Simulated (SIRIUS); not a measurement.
AlAs: single point with LDA

**The experiment to reproduce.**

A printed reference work, data compilation reports, for a bulk crystal of AlAs at 4 K: band gap 2.229 ± 0.001 eV (an exciton energy, a little under the gap).

Crystal: AlAs.

```
CELL_PARAMETERS angstrom
0.00000 2.83040 2.83040
2.83040 0.00000 2.83040
2.83040 2.83040 0.00000
ATOMIC_POSITIONS crystal
As 0.75000 0.75000 0.75000
Al 0.00000 0.00000 0.00000
```

```
Program             : SIRIUS 7.12.0
Task                : single point
Functional          : LDA
Potentials or basis : PseudoDojo 0.4.1 PBE standard (scalar relativistic)
Cutoff              : 1152 eV
Density cutoff      : 4606 eV
k mesh              : 8 × 8 × 8
Occupations         : fermi-dirac, width 0.05 eV
Spin                : no spin polarisation
```

```yaml
Pressure: -0.7 GPa
Band_gap_on_the_k_mesh: 1.38 eV
```

Run time: 20 s on 1 thread of Intel(R) Xeon(R) 6975P-C (Granite Rapids), on a shared host, peak memory 0.35 GiB.

A measured gap of AlAs is 2.229 eV (an exciton energy, a little under the gap; 4 K; a printed reference work, data compilation); the calculated 1.38 eV misses it by -0.85 eV. Spin-orbit coupling on As is left out. The value is that of LDA on a finite k mesh, which can miss the band edges, without temperature or zero-point motion. Semilocal functionals fall short of measured gaps as a rule.

Caveat: the potentials were made for another functional, which shifts forces and pressure.
